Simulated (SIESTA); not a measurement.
Here is a SIESTA 5.4.2 calculation.

File run.py:

```python
from ase.io import read
from ase.calculators.siesta import Siesta
from ase.units import Ry, GPa

atoms = read("AlP.cif")

fdf = {
    'SCFMustConverge': False,
    'OccupationFunction': 'FD',
    'ElectronicTemperature': '0.05 eV',
    'MaxSCFIterations': '120',
    'SCF.Mixer.Method': 'Pulay',
    'SCF.Mixer.Weight': '0.25',
    'SCF.Mixer.History': '8',
    'SCF.DM.Tolerance': '5.0e-05',
    'SCF.H.Tolerance': '1.0e-03 eV',
    'WriteForces': 'true',
    'Charge.Mulliken': 'end',
}
calc = Siesta(
    label="AlP",
    command="siesta < PREFIX.fdf > PREFIX.out",
    pseudo_path="pseudos",
    pseudo_qualifier="",
    xc=('GGA', 'PBE'),
    basis_set="DZP",
    mesh_cutoff=500 * Ry,
    energy_shift=0.003 * Ry,
    kpts=[5, 5, 5],
    spin="non-polarized",
    fdf_arguments=fdf,
)
atoms.calc = calc

print(f"energy = {atoms.get_potential_energy():.6f} eV")
free = atoms.get_potential_energy(force_consistent=True)
print(f"free energy = {free:.6f} eV")
print("forces (eV/A):")
print(atoms.get_forces(apply_constraint=False).round(6))
print("stress (GPa, Voigt order, tension positive):", (atoms.get_stress() / GPa).round(4))
```

AlP.cif

```cif
data_AlP
_cell_length_a 5.45100000
_cell_length_b 5.45100000
_cell_length_c 5.45100000
_cell_angle_alpha 90.00000000
_cell_angle_beta 90.00000000
_cell_angle_gamma 90.00000000
_space_group_name_H-M_alt 'F-43m'
_space_group_name_Hall 'F -4 2 3'
_space_group_IT_number 216
loop_
_space_group_symop_operation_xyz
'x,y,z'
'y,-x,-z'
'-x,-y,z'
'-y,x,-z'
'x,-y,-z'
'y,x,z'
'-x,y,-z'
'-y,-x,z'
'z,x,y'
'-z,y,-x'
'z,-x,-y'
'-z,-y,x'
'-z,x,-y'
'z,y,x'
'-z,-x,y'
'z,-y,-x'
'y,z,x'
'-x,-z,y'
'-y,z,-x'
'x,-z,-y'
'-y,-z,x'
'x,z,y'
'y,-z,-x'
'-x,z,-y'
'x,y+1/2,z+1/2'
'y,-x+1/2,-z+1/2'
'-x,-y+1/2,z+1/2'
'-y,x+1/2,-z+1/2'
'x,-y+1/2,-z+1/2'
'y,x+1/2,z+1/2'
'-x,y+1/2,-z+1/2'
'-y,-x+1/2,z+1/2'
'z,x+1/2,y+1/2'
'-z,y+1/2,-x+1/2'
'z,-x+1/2,-y+1/2'
'-z,-y+1/2,x+1/2'
'-z,x+1/2,-y+1/2'
'z,y+1/2,x+1/2'
'-z,-x+1/2,y+1/2'
'z,-y+1/2,-x+1/2'
'y,z+1/2,x+1/2'
'-x,-z+1/2,y+1/2'
'-y,z+1/2,-x+1/2'
'x,-z+1/2,-y+1/2'
'-y,-z+1/2,x+1/2'
'x,z+1/2,y+1/2'
'y,-z+1/2,-x+1/2'
'-x,z+1/2,-y+1/2'
'x+1/2,y,z+1/2'
'y+1/2,-x,-z+1/2'
'-x+1/2,-y,z+1/2'
'-y+1/2,x,-z+1/2'
'x+1/2,-y,-z+1/2'
'y+1/2,x,z+1/2'
'-x+1/2,y,-z+1/2'
'-y+1/2,-x,z+1/2'
'z+1/2,x,y+1/2'
'-z+1/2,y,-x+1/2'
'z+1/2,-x,-y+1/2'
'-z+1/2,-y,x+1/2'
'-z+1/2,x,-y+1/2'
'z+1/2,y,x+1/2'
'-z+1/2,-x,y+1/2'
'z+1/2,-y,-x+1/2'
'y+1/2,z,x+1/2'
'-x+1/2,-z,y+1/2'
'-y+1/2,z,-x+1/2'
'x+1/2,-z,-y+1/2'
'-y+1/2,-z,x+1/2'
'x+1/2,z,y+1/2'
'y+1/2,-z,-x+1/2'
'-x+1/2,z,-y+1/2'
'x+1/2,y+1/2,z'
'y+1/2,-x+1/2,-z'
'-x+1/2,-y+1/2,z'
'-y+1/2,x+1/2,-z'
'x+1/2,-y+1/2,-z'
'y+1/2,x+1/2,z'
'-x+1/2,y+1/2,-z'
'-y+1/2,-x+1/2,z'
'z+1/2,x+1/2,y'
'-z+1/2,y+1/2,-x'
'z+1/2,-x+1/2,-y'
'-z+1/2,-y+1/2,x'
'-z+1/2,x+1/2,-y'
'z+1/2,y+1/2,x'
'-z+1/2,-x+1/2,y'
'z+1/2,-y+1/2,-x'
'y+1/2,z+1/2,x'
'-x+1/2,-z+1/2,y'
'-y+1/2,z+1/2,-x'
'x+1/2,-z+1/2,-y'
'-y+1/2,-z+1/2,x'
'x+1/2,z+1/2,y'
'y+1/2,-z+1/2,-x'
'-x+1/2,z+1/2,-y'
loop_
_atom_site_label
_atom_site_type_symbol
_atom_site_symmetry_multiplicity
_atom_site_Wyckoff_symbol
_atom_site_fract_x
_atom_site_fract_y
_atom_site_fract_z
_atom_site_occupancy
P1 P 4 c 0.2500000000 0.2500000000 0.2500000000 1
Al1 Al 4 a 0.0000000000 0.0000000000 0.0000000000 1
```

Potentials or basis: PseudoDojo 0.4 standard (PBE files), DZP (energy shift 0.003 Ry).

Launch:

```bash
$ python run.py
```

What does it give for the pressure?

3.6 GPa.

What does it give for the band gap on the k mesh?

1.56 eV.

Caveat: an odd mesh through Γ misses points on the zone boundary, where band edges often lie; the basis of atomic orbitals isn't converged, which shifts pressures, moduli and gaps.

Run time: the PBE single point behind this (8 atoms in its input) took 3.6 min on one thread of Intel Xeon Platinum 8259CL (Skylake/Cascade Lake). The host was shared with other jobs.
